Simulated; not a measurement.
## MoPt under changes of volume

One of the cells (15.605 Å³/atom); the others are scaled copies at fixed shape and fractional positions:

```
Pt Mo
1.0
     2.82147    0.00000    0.00000
    -1.41074    2.44347    0.00000
     0.00000    0.00000    4.52709
Pt Mo
1 1
Direct
  0.33333 0.66667 0.50000
  0.66667 0.33333 0.00000
```

The cell comes from a database or a generator and needn't be the stable form of this composition.

- Program: an electronic-structure code
- Functional: PBE
- Potentials or basis: built-in PAW
- Cutoff: 420 eV (not typed: the program's choice for these potentials)
- k mesh: 11 × 11 × 6
- Occupations: fermi-dirac, width 0.05 eV
- Spin: no spin polarisation

| volume (Å³/atom) | energy over the lowest point (meV/atom) | pressure (GPa) |
| --- | --- | --- |
| 14.669 | ? | ? |
| 14.981 | 14.28 | 9.7 |
| 15.293 | 1.51 | 3.6 |
| 15.605 | 0.00 | -1.9 |
| 15.917 | 8.50 | -6.7 |
| 16.230 | 25.92 | -11.0 |
| 16.542 | 51.23 | -14.8 |

Q: What does the run at 14.669 Å³/atom give?

A: Energy over the lowest point 39.71 meV/atom; pressure 16.6 GPa.

Worked out: A Birch-Murnaghan fit of order 3 (a polynomial in V^(-2/3)) to the other rows has its minimum at 15.49 Å³/atom with B0 = V·E''(V) = 266 GPa and B' = 4.9 at fixed shape and positions, which overstates the stiffness. It gives 39.71 meV/atom at 14.669 Å³/atom, against the run's 39.71, and -dE/dV = 16.6 GPa, against 16.6.

Energies are extrapolated to zero smearing.

Run times: 7 timed runs behind this (PBE single point; inputs of 2 atoms) took 3.1 to 4.9 s of wall time each (median 3.6 s), on 2 threads of AMD EPYC (Zen 3). Launch command: `dft run input.yaml --threads 2 --pin off --max-ram 5120MiB --backend cpu --events-out ev --progress --plain --runs-dir out`. The hosts were shared with other jobs. The program was a development build.
